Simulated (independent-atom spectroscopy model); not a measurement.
# KMgBi: spectra and optical constants from atomic data

Ahead of a measurement on KMgBi, estimate its electron mean free paths, its attenuation of X-rays, its thin-foil X-ray spectrum and its fluorescence spectrum.

Method: independent atoms, textbook formulas over atomic cross sections; no chemical shifts or fine structure; level and line energies, yields and scattering factors come from tables; computed with independent-atom spectroscopy model, version 2.

**1. What is given**

| Item | Value |
| --- | --- |
| formula | KMgBi |
| density | 4.469 g/cm³ (from a DFT-relaxed cell) |
| molar mass | 272.38 g/mol |
| atoms per volume | 29.6 per nm³ |

```
element  atoms (%)  mass (%)
      K       33.3      14.4
     Mg       33.3       8.9
     Bi       33.3      76.7
```

**2. Electron mean free paths**

Model: electron mean free paths: inelastic by TPP-2M with the stated gap parameter, elastic and transport from Dirac partial-wave cross sections of free atoms, attenuation length as the inelastic path times 1 - 0.738 albedo.

Given to the script:

```json
{
  "elements": ["K", "Mg", "Bi"],
  "counts": [1, 1, 1],
  "density": 4.469,
  "electron_energy": [119.0, 300.0, 1000.0, 1200.0, 2000.0, 3000.0, 5000.0, 8000.0],
  "valence_electrons": 8,
  "tpp_gap_parameter": 0.0
}
```

Units: density in g/cm³, electron_energy in eV, tpp_gap_parameter in eV.

The script writes no log. Its result record:

```text
{
  "status": "converged",
  "inelastic [nm]": [0.70185, 1.2118, 2.9047, 3.3463, 5.0186, 6.9764, 10.648, 15.815],
  "elastic [nm]": [0.5148, 0.80821, 1.6733, 1.8591, 2.5041, 3.2047, 4.4229, 6.0237],
  "transport [nm]": [1.5669, 3.7704, 9.8609, 11.938, 20.9, 34.453, 67.785, 131.79],
  "albedo": [0.30935, 0.24323, 0.22754, 0.21893, 0.19363, 0.16839, 0.13576, 0.10715],
  "attenuation_length [nm]": [0.54161, 0.99427, 2.4169, 2.8056, 4.3014, 6.1094, 9.5815, 14.565],
  "plasmon_energy [eV]": 10.433
}
```

| energy (eV) | inelastic (nm) | elastic (nm) | transport (nm) | 3 × attenuation length (nm) |
| --- | --- | --- | --- | --- |
| 119.0 | 0.702 | 0.515 | 1.57 | 1.62 |
| 300.0 | 1.21 | 0.808 | 3.77 | 2.98 |
| 1000 | 2.90 | 1.67 | 9.86 | 7.25 |
| 1200 | 3.35 | 1.86 | 11.9 | 8.42 |
| 2000 | 5.02 | 2.50 | 20.9 | 12.9 |
| 3000 | 6.98 | 3.20 | 34.5 | 18.3 |
| 5000 | 10.6 | 4.42 | 67.8 | 28.7 |
| 8000 | 15.8 | 6.02 | 132 | 43.7 |

**3. Attenuation of hard X-rays**

Model: mass attenuation by the mixture rule over the Elam, Ravel and Sieber tables (photoabsorption, coherent and incoherent scattering); narrow-beam half-value layer.

Given to the script:

```json
{
  "elements": ["K", "Mg", "Bi"],
  "counts": [1, 1, 1],
  "density": 4.469,
  "photon_energy": [5.51, 30, 40, 69.6, 100, 109.0, 150, 200, 300, 661.7]
}
```

Units: density in g/cm³, photon_energy in keV.

The script writes no log. Its result record:

```text
{
  "status": "converged",
  "mass_attenuation [cm^2/g]": [526.96, 24.754, 11.735, 2.826, 4.4502, 3.5878, 1.6328, 0.82284, 0.34446, 0.10405],
  "half_value_layer [mm]": [0.0029433, 0.062656, 0.13217, 0.54883, 0.34852, 0.43231, 0.94992, 1.8849, 4.5027, 14.907],
  "photo_share [%]": [98.789, 95.105, 92.774, 85.071, 93.702, 92.867, 88.523, 82.14, 68.073, 33.498],
  "coherent_share [%]": [1.2034, 4.5034, 6.3414, 11.04, 3.8584, 4.1324, 5.1854, 6.1343, 6.9886, 5.1692],
  "incoherent_share [%]": [0.0072161, 0.39144, 0.8847, 3.8888, 2.4392, 3.0008, 6.2911, 11.725, 24.938, 61.333]
}
```

Linear coefficient and transmission through 1 mm:

| energy (keV) | μ/ρ (cm²/g) | μ (1/cm) | half-value layer (mm) | through 1 mm |
| --- | --- | --- | --- | --- |
| 5.510 | 527 | 2350 | 0.00294 | < 1e-13 |
| 30.00 | 24.8 | 111 | 0.0627 | 1.6e-05 |
| 40.00 | 11.7 | 52.4 | 0.132 | 0.0053 |
| 69.60 | 2.83 | 12.6 | 0.549 | 0.28 |
| 100.0 | 4.45 | 19.9 | 0.349 | 0.14 |
| 109.0 | 3.59 | 16.0 | 0.432 | 0.20 |
| 150.0 | 1.63 | 7.30 | 0.950 | 0.48 |
| 200.0 | 0.823 | 3.68 | 1.88 | 0.69 |
| 300.0 | 0.344 | 1.54 | 4.50 | 0.86 |
| 661.7 | 0.104 | 0.465 | 14.9 | 0.95 |

**4. Thin-foil X-ray spectrum**

Model: thin-foil X-ray emission: photons = atoms x relativistic binary-encounter-Bethe cross section (averaged denominator) with Coster-Kronig feeding x tabulated yield and branching; no absorption or detector response; main K, L (from Ca) and M (from Gd) lines over 0.5 percent, close pairs merged.

Given to the script:

```json
{
  "elements": ["K", "Mg", "Bi"],
  "counts": [1, 1, 1],
  "density": 4.469,
  "beam_energy": 60.0,
  "range_end": 10
}
```

Units: density in g/cm³, beam_energy in keV, range_end in keV.

The script writes no log. Its result record:

```text
{
  "status": "converged",
  "line_element": ["Mg", "Bi", "Bi", "K", "K", "Bi"],
  "line_name": ["Ka1+2", "Ma1+2", "Mb", "Ka1+2", "Kb1+3", "Ll"],
  "line_energy [keV]": [1.2536, 2.4222, 2.5252, 3.3129, 3.5896, 9.4195],
  "line_intensity [% of strongest]": [50.629, 100.0, 50.735, 59.203, 6.8459, 2.2119]
}
```

Spectrum (EDX), without widths or background.

```
Mg Kα1+2 1.254      50.6 ################
Bi Mα1+2 2.422       100 ################################
   Bi Mβ 2.525      50.7 ################
 K Kα1+2 3.313      59.2 ###################
 K Kβ1+3 3.590      6.85 ##
   Bi Lℓ 9.419      2.21 #
```
(% of the strongest)

**5. X-ray fluorescence of a thick sample**

Model: primary fluorescence of a thick sample under monochromatic X-rays (Sherman equation, cascade cross sections of xraylib); no secondary enhancement or detector response; lines over 1 keV and 0.3 percent, close pairs merged; depth is the 1/e depth of the way in and out.

Given to the script:

```json
{
  "elements": ["K", "Mg", "Bi"],
  "counts": [1, 1, 1],
  "density": 4.469,
  "photon_energy": 22.163,
  "incidence_angle": 90,
  "take_off_angle": 30
}
```

Units: density in g/cm³, photon_energy in keV, incidence_angle in degrees, take_off_angle in degrees.

The script writes no log. Its result record:

```text
{
  "status": "converged",
  "line_element": ["Bi", "Bi", "Bi", "Bi", "Bi", "Bi", "Bi", "Bi", "Bi", "Bi", "Bi", "Bi", "Bi", "Bi"],
  "line_name": ["Ma1+2", "Mb", "Ll", "La2", "La1", "Ln", "Lb6", "Lb4", "Lb2+15", "Lb1", "Lb3", "Lg1", "Lg2", "Lg3"],
  "line_energy [keV]": [2.4222, 2.5252, 9.4195, 10.731, 10.839, 11.712, 12.48, 12.691, 12.976, 13.024, 13.211, 15.248, 15.582, 15.709],
  "line_intensity [% of strongest]": [2.4072, 1.508, 4.4612, 11.138, 100.0, 2.0393, 1.9353, 8.4536, 30.256, 90.673, 9.7064, 14.014, 1.7883, 2.131],
  "line_depth [um]": [1.2897, 1.4134, 6.8295, 8.9398, 9.1206, 10.605, 11.932, 12.297, 12.791, 12.873, 13.197, 9.6284, 10.058, 10.221]
}
```

Spectrum (XRF); heights are relative areas.

```
 Bi Mα1+2 2.422      2.41 #
    Bi Mβ 2.525      1.51 
    Bi Lℓ 9.419      4.46 #
   Bi Lα2 10.73      11.1 ####
   Bi Lα1 10.84       100 ################################
    Bi Lη 11.71      2.04 #
   Bi Lβ6 12.48      1.94 #
   Bi Lβ4 12.69      8.45 ###
Bi Lβ2+15 12.98      30.3 ##########
   Bi Lβ1 13.02      90.7 #############################
   Bi Lβ3 13.21      9.71 ###
   Bi Lγ1 15.25      14.0 ####
   Bi Lγ2 15.58      1.79 #
   Bi Lγ3 15.71      2.13 #
```
(% of the strongest)

**6. Outcome**

```
                               quantity                value
              inelastic path at 1000 eV              2.90 nm
               attenuation length there              2.42 nm
           free-electron plasmon energy              10.4 eV
half-value layer at 5.510 and 661.7 keV  0.00294 and 14.9 mm
               strongest thin-foil line  Bi Mα1+2, 2.422 keV
            strongest fluorescence line    Bi Lα1, 10.84 keV
                     depth of that line              9.12 μm
```

What this shows: Three attenuation lengths at 1000 eV make 7.3 nm, the depth that gives 95 % of the signal at normal exit. Above that the inelastic path grows about as energy to the power 0.81. Absorption leads at 300.0 keV and Compton scattering from 661.7 keV on. μ/ρ rises across an edge between 69.6 and 100 keV. In the thin-foil spectrum the strongest is Bi Mα1+2 at 2.422 keV; Bi gives 57 % of the summed signal with 33 % of the atoms. The strongest feature of the fluorescence is Bi Lα1 at 10.84 keV. With 33 % of the atoms, Bi carries 100 % of the listed signal. Bi Lβ1 follows closely at 91 %. K and Mg show nothing within the model's range and threshold. Independent atoms give no chemical shifts, near-edge structure or detector effects.
